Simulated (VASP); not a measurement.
SmCoC2 under changes of volume

One of the cells (12.828 Å³/atom); the others are scaled copies at fixed shape and fractional positions:

```xyz
4
Lattice="3.7403 0.0000 0.0000 0.0000 2.2621 3.0324 0.0000 -2.2621 3.0324" Properties=species:S:1:pos:R:3 pbc="T T T"
Sm    0.0000    0.0000    0.0203
Co    1.8702    0.0000    2.3576
C     1.8702   -0.6922    4.2238
C     1.8702    0.6922    4.2238
```

The cell comes from a database or a generator and needn't be the stable form of this composition.

- Program: VASP 6.6.1
- Functional: PBE
- Potentials or basis: VASP PAW PBE potentials, release 64 (Sm, Co, C)
- Cutoff: 520 eV
- k mesh: 7 × 7 × 7
- Occupations: fermi-dirac, width 0.05 eV
- Spin: collinear spin, ferromagnetic start
- Starting moments: [5.0, 2.0, 0.0, 0.0] μB

```csv
volume (Å³/atom),energy over the lowest point (meV/atom),pressure (GPa),moment (μB per cell),largest force (eV/Å)
11.822,42.01,15.4,5.12,0.809
12.074,21.43,10.9,5.12,0.467
12.325,7.61,6.8,5.11,0.156
12.828,0.00,-0.2,5.10,0.474
13.080,?,?,?,?
13.331,9.64,-5.8,5.08,1.003
```

Problem. What does the run at 13.080 Å³/atom give?

Solution. Energy over the lowest point 2.60 meV/atom; pressure -3.1 GPa; moment 5.09 μB per cell; largest force 0.744 eV/Å.

Worked out: A Birch-Murnaghan fit of order 3 (a polynomial in V^(-2/3)) to the other rows has its minimum at 12.77 Å³/atom with B0 = V·E''(V) = 149 GPa (rough, since the energies scatter) at fixed shape and positions, which overstates the stiffness. It gives 2.98 meV/atom at 13.080 Å³/atom, against the run's 2.60, and -dE/dV = -3.2 GPa, against -3.1. A straight line through the other rows of the moment, of slope -0.0271 μB per Å³/atom, gives 5.09 μB, against the run's 5.09.

Energies are extrapolated to zero smearing.

Caveats: the magnetic or orbital state may not be the lowest; without U or exact exchange the f levels are misplaced, which can close gaps and shift moments and volumes; forces of over 1 eV/Å show positions far from the minimum, so gaps and moduli don't describe the material at rest (some runs).

Cost: 6 timed runs behind this (PBE equation of state; inputs of 4 atoms) took 3.1 to 4.3 min of wall time each (median 3.2 min), on one MPI rank of Intel Xeon 6975P-C (Granite Rapids). Launch command: `mpirun -np 1 vasp_std > vasp.out`. The hosts were shared with other jobs.
